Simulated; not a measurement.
# In2Pt (Damiaoite): elastic constants, part 2 of 2

Aim: for In2Pt (Damiaoite), tighten the relaxation for response calculations and compute the elastic constants.

DFT PBE, scalar-relativistic, plane waves, PAW. The steps go on from the part before.

**3. Elastic constants, atoms relaxed**

input.yaml

```yaml
crystal:
  lattice:
    - [0.0, 3.2397894368, 3.2397894368]
    - [3.2397894368, 0.0, 3.2397894368]
    - [3.2397894368, 3.2397894368, 0.0]
  atoms:
    - { symbol: In, position: [0.25, 0.25, 0.25] }
    - { symbol: In, position: [0.75, 0.75, 0.75] }
    - { symbol: Pt, position: [0.0, 0.0, 0.0] }
basis:
  ecutwfc: 420
kpoints:
  mp_grid: { grid: [12, 12, 12] }
hamiltonian:
  xc: pbe
scf:
  occupations: { method: fermi_dirac, width: 0.15 }
output:
  forces: true
  stress: true
  eigenvalues: true
elastic:
  mode: relaxed_ion
  amplitude: 0.005
  stencil: two_point
```

Started as:

```sh
$ dft run input.yaml --threads 1 --pin off --max-ram 2560MiB --backend cpu --events-out ev --progress --plain --runs-dir out
```

Output:

```text
Warning: RAYON_NUM_THREADS=1 ignored (pool sized by the plan → 1); use --threads N
band count auto-derived: 29 (N_el = 44.0; filled up to band 22; 27 by the electrons, moments and atoms)
Engine: dft, aarch64-unknown-linux-gnu
Pseudopotentials: kind: paw
Pseudopotential: In, paw, valence charge 13, recommended cutoff 420 eV (normal), In.paw
Pseudopotential: Pt, paw, valence charge 18, recommended cutoff 420 eV (normal), Pt.paw
Functional definition: PBE
  parameter kappa = 0.804
  parameter beta = 0.06672455060314922
  exchange = pbe_x(kappa = kappa, mu = beta*pi^2/3)
  correlation = pbe_c(beta = beta)
Crystal: 3 atoms, lattice volume = 68.011 Å³
Basis set: ecut = 420 eV, 1363 PW (Γ), exchange–correlation on 64×64×64 points (8 copies of the dense FFT grid, shifted against one another)
Bands: 29, of which v1, the nominal top of the filled ones, is band 22 counted from 1 (21 counted from 0)
Symmetry: 48 space group operations
Space group: Fm-3m (ITA 225), of the structure as read, at distance tolerance 4.1e-5 Å
k-points: 72 of 1728
Non-local potential: In, projectors of the file, l = 0: 2, l = 1: 2, l = 2: 2, l = 3: 2
Non-local potential: Pt, projectors of the file, l = 0: 3, l = 1: 2, l = 2: 2, l = 3: 1
PAW form: soft (Blöchl's): semilocal exchange-correlation on the pseudo side does not see the compensation charge
PAW one-centre angular grid: In, 590 points (default); XC on 64 Gauss nodes
PAW one-centre angular grid: Pt, 590 points (default); XC on 64 Gauss nodes
Initial density: superposition of atomic densities (neutral atoms: chi_scale 0, normalization atom), corrected by the library's trained network
Initial wavefunctions: pseudopotential atomic-orbital guess
Functional: x = pbe(κ = 0.804, μ = 0.2195149727645171), c = pbe(β = 0.06672455060314922)
SCF iter   1: F=—  HF=-23720.170339 eV  |F-HF|=—  |Δ(HF+E_count)|=         —  Δρ=8.98e-4  dr2=3.06e-4  ethr=1.77e-3  ⟨swp⟩=5.9  Hψ=8534  notcnv=0  defer=23
preconditioner: auto → LDOS  [metal: Δε(μ)=0.060 eV  Ē_g=15.009 eV  σ=0.150 eV  W_gap=0.10  n_scr=14 (ndim 8)  ℏωp=27.0 eV  f_vac=0.041  D(μ)=1.24/eV (n_scr^D=8)  β→1.0]
SCF iter   2: F=—  HF=-23720.171100 eV  |F-HF|=—  |Δ(HF+E_count)|=   7.60e-4  Δρ=2.38e-4  dr2=3.69e-5  ethr=6.96e-7  ⟨swp⟩=2.9  Hψ=4714  notcnv=0  defer=20
SCF iter   3: F=—  HF=-23720.171103 eV  |F-HF|=—  |Δ(HF+E_count)|=   3.42e-6  Δρ=1.10e-4  dr2=9.82e-6  ethr=8.39e-8  ⟨swp⟩=2.0  Hψ=3549  notcnv=0  defer=20
SCF iter   4: F=—  HF=-23720.171104 eV  |F-HF|=—  |Δ(HF+E_count)|=   7.06e-7  Δρ=2.72e-5  dr2=6.51e-7  ethr=2.23e-8  ⟨swp⟩=2.0  Hψ=2465  notcnv=0  defer=20
SCF iter   5: F=—  HF=-23720.171103 eV  |F-HF|=—  |Δ(HF+E_count)|=   3.01e-7  Δρ=6.29e-6  dr2=2.72e-8  ethr=1.48e-9  ⟨swp⟩=2.0  Hψ=2453  notcnv=0  defer=20
SCF iter   6: F=—  HF=-23720.171103 eV  |F-HF|=—  |Δ(HF+E_count)|=   3.15e-9  Δρ=1.50e-6  dr2=1.32e-9  ethr=6.18e-11  ⟨swp⟩=2.0  Hψ=3321  notcnv=0  defer=20
SCF iter   7: F=—  HF=-23720.171103 eV  |F-HF|=—  |Δ(HF+E_count)|=  2.62e-10  Δρ=1.99e-7  dr2=1.64e-11  ethr=3.00e-12  ⟨swp⟩=2.0  Hψ=3348  notcnv=0  defer=20
SCF iter   8: F=—  HF=-23720.171103 eV  |F-HF|=—  |Δ(HF+E_count)|=  5.09e-11  Δρ=1.83e-8  dr2=3.22e-13  ethr=3.72e-14 (applied; sched 1.00e-12)  ⟨swp⟩=2.0  Hψ=3561  notcnv=0  defer=37
SCF iter   9: F=-23720.171103 eV  HF=-23720.171103 eV  |F-HF|=0.00e0  |Δ(HF+E_count)|=  1.46e-11  Δρ=3.08e-9  dr2=6.48e-15  ethr=1.00e-12  ⟨swp⟩=7.0  Hψ=7871  notcnv=0
SCF 1 converged in 9 iterations: F = -23720.171103 eV  dr2 = 6.48e-15
Crystal: 3 atoms, lattice volume = 67.671 Å³
Symmetry: 16 space group operations
k-points: 163 of 1728
Initial density: handed on by an earlier stage of this run
Initial wavefunctions: those handed on with the density
iter 1 solved again at ethr=5.86e-7 eV; its pass at ethr=3.10e-3 eV (dr2=2.58e-4 eV) is discarded
SCF iter   1: F=—  HF=-23720.170485 eV  |F-HF|=—  |Δ(HF+E_count)|=         —  Δρ=4.59e-4  dr2=1.95e-4  ethr=5.86e-7  ⟨swp⟩=3.0  Hψ=23046  notcnv=0  defer=5
preconditioner: auto → LDOS  [metal: Δε(μ)=0.031 eV  Ē_g=15.036 eV  σ=0.150 eV  W_gap=0.05  n_scr=14 (ndim 8)  ℏωp=27.1 eV  f_vac=0.039  D(μ)=1.24/eV (n_scr^D=8)  β→1.0]
SCF iter   2: F=—  HF=-23720.170472 eV  |F-HF|=—  |Δ(HF+E_count)|=   1.30e-5  Δρ=3.13e-4  dr2=7.97e-5  ethr=4.44e-7  ⟨swp⟩=2.0  Hψ=7918  notcnv=0  defer=5
SCF iter   3: F=—  HF=-23720.170457 eV  |F-HF|=—  |Δ(HF+E_count)|=   1.45e-5  Δρ=4.72e-5  dr2=1.86e-6  ethr=1.81e-7  ⟨swp⟩=2.0  Hψ=5759  notcnv=0  defer=5
SCF iter   4: F=—  HF=-23720.170454 eV  |F-HF|=—  |Δ(HF+E_count)|=   3.41e-6  Δρ=7.40e-6  dr2=3.37e-8  ethr=4.24e-9  ⟨swp⟩=2.0  Hψ=5533  notcnv=0  defer=5
SCF iter   5: F=—  HF=-23720.170454 eV  |F-HF|=—  |Δ(HF+E_count)|=   1.95e-8  Δρ=2.50e-6  dr2=3.06e-9  ethr=7.67e-11  ⟨swp⟩=2.0  Hψ=7610  notcnv=0  defer=5
SCF iter   6: F=—  HF=-23720.170454 eV  |F-HF|=—  |Δ(HF+E_count)|=  7.82e-10  Δρ=4.56e-7  dr2=1.33e-10  ethr=6.95e-12  ⟨swp⟩=2.0  Hψ=7411  notcnv=0  defer=5
SCF iter   7: F=—  HF=-23720.170454 eV  |F-HF|=—  |Δ(HF+E_count)|=  7.28e-12  Δρ=9.66e-8  dr2=4.15e-12  ethr=3.02e-13 (applied; sched 1.00e-12)  ⟨swp⟩=2.0  Hψ=7603  notcnv=0  defer=103
SCF iter   8: F=-23720.170454 eV  HF=-23720.170454 eV  |F-HF|=3.64e-12  |Δ(HF+E_count)|=  3.64e-12  Δρ=1.28e-8  dr2=7.44e-14  ethr=1.00e-12  ⟨swp⟩=3.0  Hψ=18135  notcnv=0
SCF 2 converged in 8 iterations: F = -23720.170454 eV  dr2 = 7.44e-14
Crystal: 3 atoms, lattice volume = 68.351 Å³
iter 1 solved again at ethr=1.07e-10 eV; its pass at ethr=3.10e-3 eV (dr2=4.69e-8 eV) is discarded
SCF iter   1: F=—  HF=-23720.170446 eV  |F-HF|=—  |Δ(HF+E_count)|=         —  Δρ=4.68e-5  dr2=4.51e-8  ethr=1.07e-10  ⟨swp⟩=3.0  Hψ=24896  notcnv=0  defer=4
preconditioner: auto → LDOS  [metal: Δε(μ)=0.007 eV  Ē_g=14.974 eV  σ=0.150 eV  W_gap=0.01  n_scr=14 (ndim 8)  ℏωp=26.9 eV  f_vac=0.042  D(μ)=1.25/eV (n_scr^D=8)  β→1.0]
SCF iter   2: F=—  HF=-23720.170468 eV  |F-HF|=—  |Δ(HF+E_count)|=   2.15e-5  Δρ=1.51e-6  dr2=1.54e-9  ethr=1.02e-10  ⟨swp⟩=2.1  Hψ=5570  notcnv=0  defer=4
SCF iter   3: F=—  HF=-23720.170468 eV  |F-HF|=—  |Δ(HF+E_count)|=  9.82e-11  Δρ=1.07e-6  dr2=8.52e-10  ethr=3.51e-12  ⟨swp⟩=2.0  Hψ=8216  notcnv=0  defer=4
SCF iter   4: F=—  HF=-23720.170468 eV  |F-HF|=—  |Δ(HF+E_count)|=  1.67e-10  Δρ=3.96e-7  dr2=1.13e-10  ethr=1.94e-12  ⟨swp⟩=2.3  Hψ=5944  notcnv=0  defer=4
SCF iter   5: F=—  HF=-23720.170468 eV  |F-HF|=—  |Δ(HF+E_count)|=  2.18e-11  Δρ=9.48e-8  dr2=6.31e-12  ethr=2.57e-13 (applied; sched 1.00e-12)  ⟨swp⟩=3.0  Hψ=8413  notcnv=0  defer=105
SCF iter   6: F=—  HF=-23720.170468 eV  |F-HF|=—  |Δ(HF+E_count)|=  1.09e-11  Δρ=1.36e-8  dr2=1.03e-13  ethr=1.43e-14 (applied; sched 1.00e-12)  ⟨swp⟩=2.1  Hψ=5702  notcnv=0  defer=109
SCF iter   7: F=-23720.170468 eV  HF=-23720.170468 eV  |F-HF|=3.64e-12  |Δ(HF+E_count)|=  7.28e-12  Δρ=1.34e-9  dr2=9.52e-16  ethr=1.00e-12  ⟨swp⟩=4.0  Hψ=14312  notcnv=0
SCF 3 converged in 7 iterations: F = -23720.170468 eV  dr2 = 9.52e-16
Symmetry: 8 space group operations
k-points: 280 of 1728
Initial wavefunctions: pseudopotential atomic-orbital guess (no wavefunctions were taken with the density)
iter 1 solved again at ethr=3.28e-5 eV; its pass at ethr=3.10e-3 eV (dr2=1.44e-2 eV) is discarded
SCF iter   1: F=—  HF=-23720.177819 eV  |F-HF|=—  |Δ(HF+E_count)|=         —  Δρ=5.30e-3  dr2=1.45e-2  ethr=3.28e-5  ⟨swp⟩=2.0  Hψ=45104  notcnv=0
preconditioner: auto → LDOS  [metal: Δε(μ)=0.036 eV  Ē_g=15.007 eV  σ=0.150 eV  W_gap=0.06  n_scr=14 (ndim 8)  ℏωp=27.0 eV  f_vac=0.042  D(μ)=1.25/eV (n_scr^D=8)  β→1.0]
SCF iter   2: F=—  HF=-23720.172223 eV  |F-HF|=—  |Δ(HF+E_count)|=   5.60e-3  Δρ=2.50e-3  dr2=3.73e-3  ethr=3.28e-5  ⟨swp⟩=2.0  Hψ=14312  notcnv=0
SCF iter   3: F=—  HF=-23720.170898 eV  |F-HF|=—  |Δ(HF+E_count)|=   1.33e-3  Δρ=4.19e-4  dr2=1.51e-4  ethr=8.49e-6  ⟨swp⟩=2.0  Hψ=13176  notcnv=0
SCF iter   4: F=—  HF=-23720.170849 eV  |F-HF|=—  |Δ(HF+E_count)|=   4.90e-5  Δρ=6.63e-5  dr2=1.22e-6  ethr=3.44e-7  ⟨swp⟩=2.0  Hψ=12787  notcnv=0
SCF iter   5: F=—  HF=-23720.170838 eV  |F-HF|=—  |Δ(HF+E_count)|=   1.12e-5  Δρ=1.62e-5  dr2=7.28e-8  ethr=2.77e-9  ⟨swp⟩=2.0  Hψ=13267  notcnv=0
SCF iter   6: F=—  HF=-23720.170838 eV  |F-HF|=—  |Δ(HF+E_count)|=   1.38e-7  Δρ=1.23e-6  dr2=7.60e-10  ethr=1.66e-10  ⟨swp⟩=2.5  Hψ=13866  notcnv=0
SCF iter   7: F=—  HF=-23720.170838 eV  |F-HF|=—  |Δ(HF+E_count)|=  5.53e-10  Δρ=5.60e-7  dr2=1.88e-10  ethr=1.73e-12  ⟨swp⟩=2.0  Hψ=13595  notcnv=0
SCF iter   8: F=—  HF=-23720.170838 eV  |F-HF|=—  |Δ(HF+E_count)|=  6.18e-11  Δρ=6.10e-8  dr2=9.85e-13  ethr=4.27e-13 (applied; sched 1.00e-12)  ⟨swp⟩=2.0  Hψ=13002  notcnv=0
SCF iter   9: F=-23720.170838 eV  HF=-23720.170838 eV  |F-HF|=1.46e-11  |Δ(HF+E_count)|=  1.46e-11  Δρ=1.25e-8  dr2=7.52e-14  ethr=1.00e-12  ⟨swp⟩=4.8  Hψ=28301  notcnv=0
SCF 4 converged in 9 iterations: F = -23720.170838 eV  dr2 = 7.52e-14
relax step   1: F+E_penalty+E_count = -23720.17083805 eV  Δ(F+E_penalty+E_count) = +0.000e0 eV  max|allowed force component| = 2.934e-2 eV/Å  Δτ_max = 0.0000 Å  (9 SCF iters, accepted)
[... 12 lines left out ...]
relax step   2: F+E_penalty+E_count = -23720.17084345 eV  Δ(F+E_penalty+E_count) = -5.398e-6 eV  max|allowed force component| = 2.869e-2 eV/Å  Δτ_max = 0.0083 Å  (9 SCF iters, accepted)
[... 10 lines left out ...]
relax step   3: F+E_penalty+E_count = -23720.17096046 eV  Δ(F+E_penalty+E_count) = -1.170e-4 eV  max|allowed force component| = 5.607e-6 eV/Å  Δτ_max = 0.0041 Å  (8 SCF iters, accepted)
[... 17 lines left out ...]
relax step   1: F+E_penalty+E_count = -23720.17083805 eV  Δ(F+E_penalty+E_count) = +0.000e0 eV  max|allowed force component| = 2.934e-2 eV/Å  Δτ_max = 0.0000 Å  (9 SCF iters, accepted)
[... 10 lines left out ...]
relax step   2: F+E_penalty+E_count = -23720.17096046 eV  Δ(F+E_penalty+E_count) = -1.224e-4 eV  max|allowed force component| = 1.138e-5 eV/Å  Δτ_max = 0.0042 Å  (8 SCF iters, accepted)
iter 1 solved again at ethr=1.00e-12 eV; its pass at ethr=3.10e-3 eV (dr2=5.02e-13 eV) is discarded
SCF iter   1: F=—  HF=-23720.170960 eV  |F-HF|=—  |Δ(HF+E_count)|=         —  Δρ=3.07e-8  dr2=5.47e-13  ethr=1.00e-12  ⟨swp⟩=2.0  Hψ=37967  notcnv=0
SCF iter   2: F=—  HF=-23720.170960 eV  |F-HF|=—  |Δ(HF+E_count)|=   9.39e-7  Δρ=3.37e-8  dr2=7.25e-13  ethr=1.24e-15 (applied; sched 1.00e-12)  ⟨swp⟩=2.3  Hψ=15515  notcnv=0
SCF iter   3: F=-23720.170960 eV  HF=-23720.170960 eV  |F-HF|=3.64e-12  |Δ(HF+E_count)|=  7.28e-12  Δρ=1.34e-8  dr2=8.40e-14  ethr=1.00e-12  ⟨swp⟩=2.1  Hψ=28868  notcnv=0
SCF 10 converged in 3 iterations: F = -23720.170960 eV  dr2 = 8.40e-14
SCF converged after 9 iterations
Free energy (F): -23720.171103 eV
Harris-Foulkes:  -23720.171103 eV  (|F-HF|=0.00e0)
Internal energy: -23720.079972 eV  (E = F + TS)
E sigma→0 (E₀):  -23720.125538 eV
Entropy (-TS):   -0.091132 eV (-30.377 meV/atom)
Fermi energy:    12.705451 eV
--- Per-component energies (eV) ---
  E_band       = -298.015221
  E_kinetic    = 1125.280012
  E_local      = -4453.292912  (includes V_loc(G=0)·N_el)
  E_nonlocal   = 933.761556
  E_hartree    = 1748.023236
  E_xc         = -693.026754
  E_vxc        = -502.378103  (∫ρ·V_xc dr)
  E_paw        = -17764.949602  (= ΣΔE_a)
  E_vpaw       = -897.432504  (= ΣTr[D̂ρ^β])
  E_aug_tail   = 0.000253  (compensation charges beyond the density's cutoff)
  E_ewald      = -4615.875761
  E_smearing   = -0.091132  (= −TS)
  E_closure    = -0.000000  (closes the sum)
  Σ components = -23720.171103   (vs F -23720.171103, Δ=0.00e0)
--- Forces (eV/Å), atoms counted from 1 ---
  atom   1  In    -0.00000000    -0.00000000     0.00000000
  atom   2  In     0.00000000    -0.00000000     0.00000000
  atom   3  Pt    -0.00000000     0.00000000    -0.00000000
  max |Σ_I F_I| component: 3.24e-17 eV/Å
--- Stress (GPa, compression-positive) ---
       -0.000610       0.000000       0.000000
        0.000000      -0.000610       0.000000
        0.000000       0.000000      -0.000610
  P = ⅓ Tr σ = -0.0006 GPa (-0.006 kbar)
--- Band table (eV; the first three rows and the last of 72) ---
  k-point 0: bands = ["-85.5043", "-39.7472", "-39.7472", "-39.7472", "-1.9891", "-1.9891", "-1.8265", "-1.8265", "-1.8265", "-1.5470", "-1.5470", "-1.5470", "-1.3468", "-1.3468", "3.1379", "8.6975", "8.6975", "8.6975", "9.9713", "9.9713", "13.4123", "16.9237", "16.9237", "16.9237", "17.2657", "17.2657", "17.2657", "18.1581", "18.6511"]
[... 3 lines left out ...]
--- Elastic constants: 2 strain directions × 2 members + reference (group order 48) ---
  dense FFT box of the reference and of every strained cell: 32×32×32
  strains applied: 11, 23; error gains: componentwise 1.00 (the most a stress slope's error grows in a printed constant), spectral 1.73 (1 for all six strains in a standard setting)
  C = ∂σ_k/∂η_j (tension-positive GPa; Voigt order 11 22 33 23 13 12):
       123.181     72.888     72.888     -0.000     -0.000      0.000
        72.888    123.181     72.888      0.000     -0.000      0.000
        72.888     72.888    123.181      0.000      0.000     -0.000
        -0.000      0.000      0.000     28.846      0.000      0.000
         0.000     -0.000     -0.000      0.000     28.846      0.000
         0.000     -0.000     -0.000     -0.000     -0.000     28.846
  reference stress σ⁰ (GPa):      0.001      0.001      0.001     -0.000     -0.000     -0.000
  C* (energy form; C + prestress term) asymmetry max|C*_kj − C*_jk| = 3.243e-16 GPa — a small one proves nothing (zero by symmetry where the batch's group is 432, −43m or m−3m); a large one is finite-difference/SCF noise where every solve meets its electron count
  moduli (Voigt/Reuss/Hill, GPa): K = 89.65/89.65/89.65   G = 27.37/27.24/27.30   E = 74.36   ν = 0.362
  mechanically stable: yes (min eigenvalue of sym C = 28.85 GPa)
  strain η (Voigt 11):  stress-route row diagonal C_11 = 123.18 GPa, energy-path curvature d²(F+E_count+ΔE)/dδ²/Ω₀ = 123.17 GPa
         δ    σ_11 (GPa)             F (eV)   n_scf  n_hpsi   n_pw
    -5.000e-3      -0.6257      -23720.1704539       8   86275   1363   relax 0 steps, max|allowed force component| 1.11e-16 eV/Å
     5.000e-3       0.6061      -23720.1704677       7   76313   1363   relax 0 steps, max|allowed force component| 1.16e-16 eV/Å
  strain η (Voigt 23):  stress-route row diagonal C_44 = 28.85 GPa, energy-path curvature d²(F+E_count+ΔE)/dδ²/Ω₀ = 28.85 GPa
         δ    σ_23 (GPa)             F (eV)   n_scf  n_hpsi   n_pw
    -5.000e-3      -0.1442      -23720.1709605       3   86825   1363   relax 3 steps, max|allowed force component| 5.61e-6 eV/Å
     5.000e-3       0.1442      -23720.1709605       3   87946   1363   relax 2 steps, max|allowed force component| 1.14e-5 eV/Å
```

Run time: 3.4 min. Hardware: 1 thread of Arm Neoverse V2, shared host; peak memory 0.71 GiB.

What follows for a polycrystal (Hill averages; density 10.370 g/cm³):

| quantity | value |
| --- | --- |
| bulk modulus B | 89.7 GPa |
| shear modulus G | 27.3 GPa |
| B/G | 3.28 |
| universal anisotropy index | 0.02 |
| sound speeds v_l, v_t | 3487, 1623 m/s |
| Debye temperature Θ | 192 K |

Young's modulus by Cartesian direction:

```
direction  E (GPa)
(1, 0, 0)       69
(0, 1, 0)       69
(0, 0, 1)       69
(1, 1, 0)       76
(1, 0, 1)       76
(0, 1, 1)       76
(1, 1, 1)       78
```

**4. What came out**

This closing draws on all 2 parts.

| quantity | value |
| --- | --- |
| C11, C12, C44 (relaxed-ion) | 123, 73, 29 GPa |
| B, G, E (Hill) (relaxed-ion) | 90, 27, 74 GPa |
| Poisson ratio (relaxed-ion) | 0.36 |
| Debye temperature | 192 K |

In words: The tensor is positive definite (least eigenvalue 29 GPa), so the crystal resists every homogeneous strain. By Pugh's rule of thumb B/G = 3.28 (over 1.75) points to a ductile solid; the elastic response is close to isotropic. Spin-orbit coupling is left out for Pt.
